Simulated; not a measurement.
## A table of calculated ¹¹B parameters

All values are calculated (DFT, r2SCAN, plane waves and PAW, scalar-relativistic, 500 eV cutoff), not measured. Q = 40.59 mb (Pyykkö 2018), I = 3/2. The cells come from the COD and the Materials Project (computed, not necessarily observed phases), with the atoms as given or relaxed (PBE, cell held). Calculated pressures reach 4 GPa in size and forces 0.3 eV/Å in them. Spin–orbit coupling is left out, which moves gradients at and beside heavy atoms (Ba, Tl) by some per cent and at some sites by far more. At most two sites a crystal are listed; metals, magnetic cells and gradients under 0.03 × 10²¹ V/m² (0.12 where the gap is under 1 eV) that symmetry doesn't force to zero are left out, and those under about 0.1 are uncertain even in sign.

```csv
crystal,space group,first shell of B,C_Q (MHz),η
BaGaBO3F2,P6_3/m,3 O at 1.38 Å,2.53,0.00
Na2Al2B2O7,Cc,3 O at 1.38 Å,2.59,0.02
Na2Al2B2O7,Cc,3 O at 1.38 Å,2.59,0.01
MgB2H8,I-4m2,4 H at 1.23 Å,0.294,0.40
NaBH4,Pnma,4 H at 1.22–1.24 Å,0.295,0.07
TlBF4,Pnma,4 F at 1.40–1.42 Å,?,?
KAlB4H16,Fddd,"4 H at 1.21–1.25 Å, 1 Al at 2.25 Å",?,?
```

(1) Estimate the withheld values.

## Answers

(1) TlBF4 (4 F at 1.40–1.42 Å): C_Q = -0.161 MHz, η = 0.69; KAlB4H16 (4 H at 1.21–1.25 Å, 1 Al at 2.25 Å): C_Q = -1.07 MHz, η = 0.34.

By the number of first neighbours, |C_Q| spans 2.5 to 2.6 MHz with 3, 0.16 to 0.30 MHz with 4.

Cost: 6 timed runs behind this (inputs of 16 to 44 atoms) took 31 s to 4.9 min of wall time each (median 2.2 min), on one thread of various Arm Neoverse processors. Launch command of the longest: `dft run input.yaml --threads 1 --pin off --max-ram 2560MiB --backend cpu --events-out ev --progress --plain --runs-dir out`. The hosts were shared, and the program was a development build.
